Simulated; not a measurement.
# EuZn2Si2 (I4/mmm): the equilibrium volume

At what volume is EuZn2Si2 (I4/mmm) free of pressure?

Computed with an electronic-structure code (DFT PBE, scalar-relativistic, plane waves, PAW, unless a step's input says otherwise).

## (1) The structure to begin with

It takes space group I4/mmm (No. 139, tetragonal). Conventional cell: a = 4.255 Å, b = 4.255 Å, c = 10.180 Å, α = 90.00°, β = 90.00°, γ = 90.00°. Eu (site symmetry 4/mmm) has 8 Si at 3.23 Å and 8 Zn at 3.32 Å in its first shell of neighbours. Si (site symmetry 4mm) is surrounded by 1 Si at 2.37 Å and 4 Zn at 2.52 Å and 4 Eu at 3.23 Å. Around Zn (site symmetry -4m2) lie 4 Si at 2.52 Å.

Coordinates:

```cif
data_structure
_symmetry_space_group_name_H-M 'I4/mmm'
_symmetry_Int_Tables_number 139
_cell_length_a 4.2550
_cell_length_b 4.2550
_cell_length_c 10.1796
_cell_angle_alpha 90.000
_cell_angle_beta 90.000
_cell_angle_gamma 90.000
_cell_volume 184.30
loop_
_atom_site_label
_atom_site_type_symbol
_atom_site_symmetry_multiplicity
_atom_site_Wyckoff_symbol
_atom_site_fract_x
_atom_site_fract_y
_atom_site_fract_z
_atom_site_occupancy
Eu1 Eu 2 a 0.00000 0.00000 0.00000 1
Si1 Si 4 e 0.50000 0.50000 0.11650 1
Zn1 Zn 4 d 0.50000 0.00000 0.25000 1
```

The moments start at Eu 7.00 μB.

## (2) The first run (PBE, 6×6×6 mesh)

Contents of input.yaml:

```yaml
crystal:
  lattice:
    - [-2.12749426, 2.12749426, 5.08981236]
    - [2.12749426, -2.12749426, 5.08981236]
    - [2.12749426, 2.12749426, -5.08981236]
  atoms:
    - { symbol: Eu, position: [0.0, 0.0, 0.0], spin: 7.0 }
    - { symbol: Si, position: [0.61649902, 0.61649902, 0.0] }
    - { symbol: Si, position: [0.38350098, 0.38350098, 0.0] }
    - { symbol: Zn, position: [0.25, 0.75, 0.5] }
    - { symbol: Zn, position: [0.75, 0.25, 0.5] }
basis:
  ecutwfc: 420
kpoints:
  mp_grid: { grid: [6, 6, 6] }
hamiltonian:
  xc: pbe
scf:
  occupations: { method: gaussian, width: 0.1 }
  lower_state_search: "off"
output:
  forces: true
  stress: true
  eigenvalues: true
  populations: true
  hubbard: { sites: [{ species: Eu, l: f }] }
magnetization:
  spin_polarized: true
```

Run with:

```console
$ dft run input.yaml --threads 8 --pin off --max-ram 14336MiB --backend cpu --events-out ev --progress --plain --runs-dir out
```

The program printed:

```text
Warning: RAYON_NUM_THREADS=8 ignored (pool sized by the plan → 8); use --threads N
Eu: projections on atomic orbitals take those of the free atom [Kr 4d10] 4f7 5s2 5p6 5d0 6s2, of charge +0.00 (hamiltonian.pseudopotentials.projection_atoms); the dataset's partial waves leave at most 1.0e-3 of an orbital's norm unspanned inside its sphere
Engine: dft, aarch64-unknown-linux-gnu
Pseudopotentials: kind: paw
Pseudopotential: Eu, paw, valence charge 17, recommended cutoff 420 eV (normal), Eu.paw
Pseudopotential: Si, paw, valence charge 4, recommended cutoff 420 eV (normal), Si.paw
Pseudopotential: Zn, paw, valence charge 12, recommended cutoff 420 eV (normal), Zn.paw
Functional definition: PBE
  parameter kappa = 0.804
  parameter beta = 0.06672455060314922
  exchange = pbe_x(kappa = kappa, mu = beta*pi^2/3)
  correlation = pbe_c(beta = beta)
Crystal: 5 atoms, lattice volume = 92.151 Å³
Basis set: ecut = 420 eV, 1761 PW (Γ), exchange–correlation on 80×80×80 points (8 copies of the dense FFT grid, shifted against one another)
Bands: 34, of which v1, the nominal top of the filled ones, is band 25 counted from 1 (24 counted from 0)
Symmetry: 16 space group operations
Space group: I4/mmm (ITA 139), of the structure as read, at distance tolerance 4.5e-5 Å
Magnetic group: BNS 139.531 (UNI 1191), of the structure as read, at distance tolerance 4.5e-5 Å
k-points: 30 of 216
Non-local potential: Eu, projectors of the file, l = 0: 3, l = 1: 2, l = 2: 2, l = 3: 3
Non-local potential: Si, projectors of the file, l = 0: 2, l = 1: 2, l = 2: 2
Non-local potential: Zn, projectors of the file, l = 0: 2, l = 1: 2, l = 2: 3, l = 3: 1
PAW form: soft (Blöchl's): semilocal exchange-correlation on the pseudo side does not see the compensation charge
PAW one-centre angular grid: Eu, 590 points (default); XC on 64 Gauss nodes
PAW one-centre angular grid: Si, 110 points (default); XC on 64 Gauss nodes
PAW one-centre angular grid: Zn, 590 points (default); XC on 64 Gauss nodes
Initial density: superposition of atomic densities (chi_scale 0.1, normalization cell)
Starting moments: Σ|m| = 7 μB on 1 of 5 sites
Initial wavefunctions: pseudopotential atomic-orbital guess
Functional: x = pbe(κ = 0.804, μ = 0.2195149727645171), c = pbe(β = 0.06672455060314922)
SCF iter   1: F=—  HF=-16677.218966 eV  |F-HF|=—  |Δ(HF+E_count)|=         —  Δρ=2.12e-1 (↑2.12e-1 ↓1.59e-1)  dr2=8.08e0  dr2_m=2.82e1  M=7.151 μB ∫|m|=7.471 μB  β_m=1.00  ethr=3.10e-3  ⟨swp⟩=6.6  Hψ=9484  notcnv=0
preconditioner: auto → Kerker (q_TF=auto, 2.456 Å⁻¹)  [metal: Δε(μ)=0.032 eV  Ē_g=8.575 eV  σ=0.100 eV  W_gap=0.18  n_scr=30 (ndim 8)  ℏωp=26.5 eV  f_vac=0.000  D(μ)=1.27/eV (n_scr^D=2)]
spin=Collinear: Kerker preconditioning applied to the charge; magnetization (m = ρ↑ − ρ↓) channel mixes plain (no charge-response kernel on spin).
SCF iter   2: F=—  HF=-16670.331112 eV  |F-HF|=—  |Δ(HF+E_count)|=    6.89e0  Δρ=2.69e-2 (↑2.69e-2 ↓2.24e-2)  dr2=1.50e0  dr2_m=3.54e-1  M=6.983 μB ∫|m|=7.208 μB  β_m=1.00  ethr=3.10e-3  ⟨swp⟩=3.2  Hψ=5585  notcnv=0  defer=91
SCF iter   3: F=—  HF=-16672.876573 eV  |F-HF|=—  |Δ(HF+E_count)|=    2.55e0  Δρ=1.21e-2 (↑1.21e-2 ↓9.19e-3)  dr2=7.78e-1  dr2_m=9.85e-3  M=6.985 μB ∫|m|=7.174 μB  β_m=1.00  ethr=3.07e-3  ⟨swp⟩=2.1  Hψ=3606  notcnv=0  defer=94
SCF iter   4: F=—  HF=-16675.366697 eV  |F-HF|=—  |Δ(HF+E_count)|=    2.49e0  Δρ=3.38e-2 (↑3.38e-2 ↓3.91e-3)  dr2=8.66e-1  dr2_m=2.72e-1  M=6.751 μB ∫|m|=6.895 μB  β_m=0.30  ethr=1.59e-3  ⟨swp⟩=3.5  Hψ=5111  notcnv=0  defer=130
SCF iter   5: F=—  HF=-16676.724573 eV  |F-HF|=—  |Δ(HF+E_count)|=    1.36e0  Δρ=3.46e-3 (↑3.46e-3 ↓3.43e-3)  dr2=1.60e-2  dr2_m=3.00e-3  M=6.932 μB ∫|m|=7.090 μB  β_m=1.00  ethr=1.59e-3  ⟨swp⟩=2.4  Hψ=3644  notcnv=0  defer=126
SCF iter   6: F=—  HF=-16677.381850 eV  |F-HF|=—  |Δ(HF+E_count)|=   6.57e-1  Δρ=4.97e-3 (↑4.97e-3 ↓2.64e-3)  dr2=3.58e-2  dr2_m=3.04e-3  M=6.972 μB ∫|m|=7.133 μB  β_m=1.00  ethr=3.26e-5  ⟨swp⟩=2.0  Hψ=3625  notcnv=0  defer=126
SCF iter   7: F=—  HF=-16677.795100 eV  |F-HF|=—  |Δ(HF+E_count)|=   4.13e-1  Δρ=2.17e-3 (↑2.17e-3 ↓1.54e-3)  dr2=7.34e-3  dr2_m=7.71e-4  M=6.955 μB ∫|m|=7.112 μB  β_m=1.00  ethr=3.26e-5  ⟨swp⟩=2.4  Hψ=3823  notcnv=0  defer=127
SCF iter   8: F=—  HF=-16677.947059 eV  |F-HF|=—  |Δ(HF+E_count)|=   1.52e-1  Δρ=2.44e-3 (↑2.44e-3 ↓8.63e-4)  dr2=6.99e-3  dr2_m=7.95e-4  M=6.958 μB ∫|m|=7.116 μB  β_m=1.00  ethr=1.50e-5  ⟨swp⟩=2.0  Hψ=3364  notcnv=0  defer=127
SCF iter   9: F=—  HF=-16678.010600 eV  |F-HF|=—  |Δ(HF+E_count)|=   6.35e-2  Δρ=2.01e-3 (↑2.01e-3 ↓4.98e-4)  dr2=2.34e-3  dr2_m=1.16e-3  M=6.938 μB ∫|m|=7.094 μB  β_m=0.30  ethr=1.43e-5  ⟨swp⟩=2.4  Hψ=3789  notcnv=0  defer=127
SCF iter  10: F=—  HF=-16678.039562 eV  |F-HF|=—  |Δ(HF+E_count)|=   2.90e-2  Δρ=7.49e-4 (↑7.49e-4 ↓4.34e-4)  dr2=9.95e-4  dr2_m=8.72e-5  M=6.952 μB ∫|m|=7.110 μB  β_m=1.00  ethr=4.78e-6  ⟨swp⟩=2.0  Hψ=3423  notcnv=0  defer=127
SCF iter  11: F=—  HF=-16678.055111 eV  |F-HF|=—  |Δ(HF+E_count)|=   1.55e-2  Δρ=1.22e-3 (↑1.22e-3 ↓1.66e-4)  dr2=9.85e-4  dr2_m=3.92e-4  M=6.943 μB ∫|m|=7.099 μB  β_m=0.30  ethr=2.03e-6  ⟨swp⟩=2.1  Hψ=3685  notcnv=0  defer=127
SCF iter  12: F=—  HF=-16678.062214 eV  |F-HF|=—  |Δ(HF+E_count)|=   7.10e-3  Δρ=4.75e-4 (↑4.75e-4 ↓1.19e-4)  dr2=1.22e-4  dr2_m=6.97e-5  M=6.946 μB ∫|m|=7.103 μB  β_m=0.30  ethr=2.01e-6  ⟨swp⟩=2.0  Hψ=2867  notcnv=0  defer=127
SCF iter  13: F=—  HF=-16678.065852 eV  |F-HF|=—  |Δ(HF+E_count)|=   3.64e-3  Δρ=2.15e-4 (↑2.15e-4 ↓1.30e-4)  dr2=7.67e-6  dr2_m=2.46e-5  M=6.948 μB ∫|m|=7.105 μB  β_m=1.00  ethr=2.49e-7  ⟨swp⟩=2.0  Hψ=2963  notcnv=0  defer=127
SCF iter  14: F=—  HF=-16678.067840 eV  |F-HF|=—  |Δ(HF+E_count)|=   1.99e-3  Δρ=8.52e-5 (↑8.52e-5 ↓3.72e-5)  dr2=3.04e-6  dr2_m=2.95e-6  M=6.948 μB ∫|m|=7.106 μB  β_m=0.30  ethr=1.56e-8  ⟨swp⟩=3.0  Hψ=3611  notcnv=0  defer=127
Mixer restart at iter 14: flushing history
spin-set hold released at iteration 14 (settled: charge residual and site-moment steps within their bounds): the magnetisation degrees of freedom join the quasi-Newton model from the next iteration; the mixer history was flushed
SCF iter  15: F=—  HF=-16678.068711 eV  |F-HF|=—  |Δ(HF+E_count)|=   8.71e-4  Δρ=8.04e-5 (↑8.04e-5 ↓5.72e-5)  dr2=1.17e-5  dr2_m=1.25e-6  M=6.949 μB ∫|m|=7.107 μB  β_m=0.65  ethr=6.21e-9  ⟨swp⟩=2.5  Hψ=3480  notcnv=0  defer=127
SCF iter  16: F=—  HF=-16678.069933 eV  |F-HF|=—  |Δ(HF+E_count)|=   1.22e-3  Δρ=1.89e-3 (↑1.89e-3 ↓8.19e-5)  dr2=3.07e-3  dr2_m=7.80e-4  M=6.939 μB ∫|m|=7.095 μB  β_m=0.40  ethr=6.21e-9  ⟨swp⟩=3.1  Hψ=5204  notcnv=0  defer=127  recentre
SCF iter  17: F=—  HF=-16678.069597 eV  |F-HF|=—  |Δ(HF+E_count)|=   3.36e-4  Δρ=1.18e-4 (↑1.18e-4 ↓5.54e-5)  dr2=3.93e-6  dr2_m=6.28e-6  M=6.948 μB ∫|m|=7.106 μB  β_m=0.70  ethr=6.21e-9  ⟨swp⟩=3.1  Hψ=5127  notcnv=0  defer=129
SCF iter  18: F=—  HF=-16678.069594 eV  |F-HF|=—  |Δ(HF+E_count)|=   3.41e-6  Δρ=1.20e-4 (↑1.20e-4 ↓1.87e-5)  dr2=9.73e-6  dr2_m=3.99e-6  M=6.948 μB ∫|m|=7.106 μB  β_m=0.70  ethr=6.21e-9  ⟨swp⟩=1.6  Hψ=2655  notcnv=0  defer=129
iter 19 met the thresholds in force, and the SCF goes on: an eigenvalue changes by 1.22 meV, over its tolerance of 0.50 meV (output.eigenvalues, Limitations)
SCF iter  19: F=-16678.069593 eV  HF=-16678.069593 eV  |F-HF|=4.19e-8  |Δ(HF+E_count)|=   8.11e-7  Δρ=5.43e-6 (↑5.43e-6 ↓1.46e-6)  dr2=3.61e-8  dr2_m=5.86e-9  M=6.949 μB ∫|m|=7.106 μB  β_m=0.59  ethr=2.04e-10  ⟨swp⟩=11.3  Hψ=11272  notcnv=0
SCF iter  20: F=-16678.069593 eV  HF=-16678.069593 eV  |F-HF|=1.89e-9  |Δ(HF+E_count)|=   2.93e-9  Δρ=1.13e-6 (↑1.13e-6 ↓9.31e-7)  dr2=1.68e-9  dr2_m=2.98e-10  M=6.949 μB ∫|m|=7.106 μB  ethr=7.37e-11  ⟨swp⟩=2.4  Hψ=6524  notcnv=0
SCF 1 converged in 20 iterations: F = -16678.069593 eV  dr2 = 1.68e-9
SCF converged after 20 iterations
an eigenvalue changed by more than its tolerance at an iteration that met the thresholds in force, so the SCF went on 1 time: the last check found none over its tolerance
Magnetization: 6.9487 μB (27.9744 up, 21.0256 down)
Absolute magnetization: 7.1116 μB (∫|ρ↑−ρ↓|, with the PAW one-centre terms)
Spin contamination: 0.0660 ħ² per cell (⟨S²⟩ above its minimum at these occupations)
Per-site moments (μB) at R_I (Å): [(6.756271135607467, 1.3340317048554635), (-0.018015498222987408, 0.9783809506744139), (-0.01801549822298739, 0.9783809506744139), (-0.0014393573803585036, 1.0413550293961138), (-0.0014393573803585392, 1.0413550293961138)]
Free energy (F): -16678.069593 eV
Harris-Foulkes:  -16678.069593 eV  (|F-HF|=1.89e-9)
Internal energy: -16678.063090 eV  (E = F + TS)
E sigma→0 (E₀):  -16678.066342 eV
Entropy (-TS):   -0.006503 eV (-1.301 meV/atom)
Fermi energy:    11.358120 eV
--- Per-component energies (eV) ---
  E_band       = 134.242807
  E_kinetic    = 699.783896
  E_local      = -5468.465064  (includes V_loc(G=0)·N_el)
  E_nonlocal   = 1736.184481
  E_hartree    = 2287.410326
  E_xc         = -567.319193
  E_vxc        = -407.336104  (∫ρ·V_xc dr)
  E_paw        = -11056.738990  (= ΣΔE_a)
  E_vpaw       = -1000.741226  (= ΣTr[D̂ρ^β])
  E_aug_tail   = -0.000646  (compensation charges beyond the density's cutoff)
  E_ewald      = -4308.917900
  E_smearing   = -0.006503  (= −TS)
  E_closure    = -0.000000  (closes the sum)
  Σ components = -16678.069593   (vs F -16678.069593, Δ=0.00e0)
--- Forces (eV/Å), atoms counted from 1 ---
  atom   1  Eu    -0.00000000     0.00000000     0.00000000
  atom   2  Si    -0.00000000    -0.00000000    -0.08910427
  atom   3  Si     0.00000000    -0.00000000     0.08910427
  atom   4  Zn     0.00000000     0.00000000     0.00000000
  atom   5  Zn     0.00000000     0.00000000     0.00000000
  max |Σ_I F_I| component: 2.86e-17 eV/Å
--- Stress (GPa, compression-positive) ---
       -0.291739       0.000000       0.000000
        0.000000      -0.291739      -0.000000
        0.000000      -0.000000       0.960776
  P = ⅓ Tr σ = 0.1258 GPa (1.258 kbar)
--- Band table (eV; the first three rows and the last of 60) ---
  k-point 0 ↑: bands = ["-30.0581", "-8.8971", "-8.7902", "-8.7902", "0.0237", "2.5957", "3.2030", "3.2261", "3.3451", "3.3451", "3.6471", "3.6471", "3.7271", "3.7424", "3.9596", "5.5860", "5.6475", "8.5906", "8.5906", "10.1950", "10.1950", "10.2804", "10.3311", "10.8754", "10.9023", "10.9023", "10.9285", "11.4117", "11.4117", "11.5263", "12.8275", "13.7382", "13.8643", "15.1022"]
  k-point 1 ↑: bands = ["-30.0562", "-8.8899", "-8.8271", "-8.8176", "0.4468", "2.6661", "3.2125", "3.3407", "3.3627", "3.4190", "3.5355", "3.6512", "3.6896", "3.6950", "3.8176", "5.4424", "5.7063", "7.2737", "8.7284", "9.0856", "9.1256", "10.7604", "10.8237", "10.8820", "10.8905", "10.8963", "10.9236", "10.9635", "12.7995", "13.0667", "13.2437", "13.9773", "14.7007", "14.8384"]
  k-point 2 ↑: bands = ["-30.0526", "-8.8841", "-8.8767", "-8.8722", "1.2875", "2.7986", "3.1734", "3.4006", "3.4425", "3.4794", "3.5368", "3.6300", "3.6303", "3.6753", "3.6976", "5.1210", "5.5416", "6.2368", "8.2696", "8.4370", "8.8017", "10.7809", "10.8298", "10.8410", "10.8650", "10.8834", "10.8930", "10.9215", "12.3041", "13.2714", "13.7013", "15.0066", "15.0094", "15.1270"]
  k-point 29 ↓: bands = ["-27.0160", "-6.6853", "-6.5231", "-6.5231", "1.3464", "1.3680", "3.2268", "3.2887", "3.3269", "3.3269", "3.5674", "3.6376", "3.6376", "3.6995", "3.7433", "3.9578", "8.5423", "8.5423", "9.5396", "10.0172", "11.5541", "12.2670", "12.2670", "12.5182", "13.9948", "14.0989", "14.0989", "14.6050", "15.2413", "15.3410", "15.3608", "15.6188", "15.6188", "15.6610"]
--- Löwdin populations: 5 sites ---
  site symbol       q [e]    m [muB]
     0     Eu     17.4232     7.0339
     1     Si      4.8076    -0.0496
     2     Si      4.8076    -0.0496
     3     Zn     10.7207    -0.0050
     4     Zn     10.7207    -0.0050
  spilling = 0.010615 (of n_electrons = 49.000000)
--- Occupation matrices: 1 shell (Löwdin-built; ε = 2.00e-2, provisional) ---
  Eu0 f_4F: site group D4h (4/mmm)
  Eu0 f_4F up     Tr n = 6.8010  λ = 0.936 0.965 0.965 0.982 0.983 0.983 0.986  [xyz 1.00 B1u(1.00) | 6× z3 0.17 Eu(0.67)]
  Eu0 f_4F dn     Tr n = 0.0410  λ = 0.003 0.003 0.005 0.006 0.006 0.007 0.010  [7× z3 0.14 Eu(0.57)]
  Tr n, λ and their labels are of the run-group-symmetrised matrices; stabiliser: 16 of 32 elements of G0×{1,Θ} (closed), max defect 2.7e-15 at τ = 4.2e-3
```

Run time: 4.7 s. Hardware: 8 threads of Arm Neoverse V1, shared host; peak memory 0.67 GiB.

Result: volume 18.430 Å³/atom, pressure 0.13 GPa, no gap, spin moments in the atoms' spheres Eu 6.76 μB.

## (3) Full relaxation

input.yaml: that of step 2 with these lines changed.

```diff
@@ -6,3 +6,3 @@
   atoms:
-    - { symbol: Eu, position: [0.0, 0.0, 0.0], spin: 7.0 }
+    - { symbol: Eu, position: [0.0, 0.0, 0.0], spin: 7.43 }
     - { symbol: Si, position: [0.61649902, 0.61649902, 0.0] }
@@ -14,3 +14,3 @@
 kpoints:
-  mp_grid: { grid: [6, 6, 6] }
+  mp_grid: { grid: [10, 10, 10] }
 hamiltonian:
@@ -18,3 +18,3 @@
 scf:
-  occupations: { method: gaussian, width: 0.1 }
+  occupations: { method: gaussian, width: 0.05 }
   lower_state_search: "off"
@@ -28 +28,6 @@
   spin_polarized: true
+relax:
+  adjacent_minimum: "off"
+  f_tol: 0.005
+  max_steps: 80
+  cell: { stress_tol: 0.05 }
```

Run with:

```console
$ dft run input.yaml --threads 8 --pin off --max-ram 14336MiB --backend cpu --events-out ev --progress --plain --runs-dir out
```

The program printed (excerpt; [...] marks lines left out):

```text
Warning: RAYON_NUM_THREADS=8 ignored (pool sized by the plan → 8); use --threads N
Eu: projections on atomic orbitals take those of the free atom [Kr 4d10] 4f7 5s2 5p6 5d0 6s2, of charge +0.00 (hamiltonian.pseudopotentials.projection_atoms); the dataset's partial waves leave at most 1.0e-3 of an orbital's norm unspanned inside its sphere
[...]
[... 5 set-up lines as earlier in the session ...]
[...]
Crystal: 5 atoms, lattice volume = 92.151 Å³
Basis set: ecut = 420 eV, 1761 PW (Γ), exchange–correlation on 80×80×80 points (8 copies of the dense FFT grid, shifted against one another)
[...]
    - { symbol: Si, position: [0.6156375973225051, 0.6156375973225051, -6.754257256379165e-35] }
    - { symbol: Si, position: [0.38436240267749516, 0.38436240267749516, 1.0129313168623327e-34] }
    - { symbol: Zn, position: [0.2500000000000001, 0.75, 0.5] }
    - { symbol: Zn, position: [0.75, 0.2500000000000001, 0.5] }
--- Löwdin populations: 5 sites ---
  site symbol       q [e]    m [muB]
     0     Eu     17.4366     7.0170
     1     Si      4.7953    -0.0539
     2     Si      4.7953    -0.0539
     3     Zn     10.7238    -0.0093
     4     Zn     10.7238    -0.0093
  spilling = 0.010719 (of n_electrons = 49.000000)
--- Occupation matrices: 1 shell (Löwdin-built; ε = 2.00e-2, provisional) ---
  Eu0 f_4F: site group D4h (4/mmm)
  Eu0 f_4F up     Tr n = 6.7972  λ = 0.933 0.968 0.968 0.979 0.983 0.983 0.985  [xyz 1.00 B1u(1.00) | 6× z3 0.17 Eu(0.67)]
  Eu0 f_4F dn     Tr n = 0.0415  λ = 0.003 0.003 0.005 0.006 0.006 0.007 0.010  [7× z3 0.14 Eu(0.57)]
  Tr n, λ and their labels are of the run-group-symmetrised matrices; stabiliser: 16 of 32 elements of G0×{1,Θ} (closed), max defect 4.1e-15 at τ = 4.2e-3
```

Wall time 31 s (8 threads of Arm Neoverse V1, shared host); peak memory 0.9 GiB.

The steps of the relaxation:

```tsv
step	energy from step 1 (meV/atom)	largest force component (eV/Å)	pressure (GPa)	volume (Å³/atom)
1	0.0	0.095	-0.02	18.430
2	-0.2	0.031	0.02	18.408
3	-0.2	0.001	0.00	18.406
4	-0.2	0.001	0.00	18.406
```

Step 1 is the start. Step 4 repeats the geometry before it on a plane-wave basis chosen anew for the final cell, which leaves the energy as it was.

Read off: volume 18.406 Å³/atom, pressure 0.00 GPa, a metal on this mesh, spin moments in the atoms' spheres Eu 6.75 μB.

## (4) Summary of results

| quantity | value |
| --- | --- |
| volume | 18.406 Å³/atom |
| pressure | 0.00 GPa |
| conventional cell | a = 4.243 Å, b = 4.243 Å, c = 10.225 Å, α = 90.00°, β = 90.00°, γ = 90.00° |
| gap on the mesh | none (metal) |
| spin moments in spheres | Eu 6.75 μB |

The volume stayed near 18.41 Å³/atom, where the pressure is zero within 0.01 GPa. No U acts on the 4f shell, so its levels can lie too near the Fermi level. Spin–orbit coupling is left out, though the cell holds Eu; it splits the 4f levels.
